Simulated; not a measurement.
**Cr (Im-3m): ferro- and antiferromagnetic starts**

Geometry: a structure as deposited in COD, repeated to hold the magnetic orders; nothing is relaxed.

Settings: r²SCAN, 10×10×10 k mesh, Fermi–Dirac smearing of 0.08 eV. PAW means the program on its default frozen-core files; LAPW is all-electron LAPW. Site moments are integrated in spheres about the atoms, whose radii differ between the methods.

The first input and its command:

```yaml
crystal:
  lattice:
    - [2.8839, 0.0, 0.0]
    - [0.0, 2.8839, 0.0]
    - [0.0, 0.0, 2.8839]
  atoms:
    - { symbol: Cr, position: [0.0, 0.0, 0.0], spin: 3.0 }
    - { symbol: Cr, position: [0.5, 0.5, 0.5], spin: 3.0 }
magnetization:
  spin_polarized: true
kpoints:
  mp_grid: { grid: [10, 10, 10] }
scf:
  occupations: { method: fermi_dirac, width: 0.08 }
  lower_state_search: "off"
hamiltonian:
  xc: r2scan
  pseudopotentials: { kind: paw }
output:
  forces: true
  stress: true
  eigenvalues: true
  populations: true
  write_density: true
  write_potential: true
  elf: true
  volumetric_format: npy
```

Command: `dft run input.yaml --threads 1 --pin off --max-ram 3072MiB --backend cpu --events-out ev --progress --plain --runs-dir out`

The input for «start Cr1↑ Cr2↓» by LAPW differs from it in these lines, output keys apart:

```diff
-    - { symbol: Cr, position: [0.5, 0.5, 0.5], spin: 3.0 }
+    - { symbol: Cr, position: [0.5, 0.5, 0.5], spin: -3.0 }
-  pseudopotentials: { kind: paw }
+  pseudopotentials: { kind: all_electron, lapw: { basis_error: 0.001 } }
```

Energies count from the run that starts all moments parallel. Patterns list the atoms that start with 0.5 μB or more.

```tsv
start	ΔF PAW (meV/atom)	ΔF LAPW (meV/atom)	largest moment, PAW (μB)	M, PAW (μB/cell)	order at the end, PAW	P, PAW (GPa)
Cr1↑, Cr2↑	0.0	0.0	0.00	0.00	moments lost	-14.0
Cr1↑, Cr2↓	-260.3	-267.0	?	0.00	kept	9.8
no spin polarisation	0.0	–	0.00	0.00	–	-14.0
```

Problem. Fill in "largest moment, PAW (μB)" for the row "Cr1↑, Cr2↓".

Solution. 2.15.

The lowest of these ends as follows. Site moments (μB): Cr1 2.15, Cr2 -2.15. Cell moment 0.00 μB. Orders of other supercells weren't tried and can lie lower.

The PAW files were made with PBE; the program remakes their cores once for the run's functional and then keeps them frozen. This cell lies far from its zero-pressure volume, so the numbers describe the cell as given rather than the relaxed compound. The runs typed with the search for lower states off end where their start leads. r²SCAN is known to give itinerant transition metals moments and polarisation energies that are too large. None of this fixes the real material's magnetic order: only patterns that fit the cell were computed, at zero temperature, with a functional that can overstate moments.

Cost: 5 timed runs behind this (inputs of 2 atoms) took 3.2 to 71 s of wall time each (median 18 s), on one thread of Intel Xeon Platinum 8375C (Ice Lake). The hosts were shared, and the program was a development build.
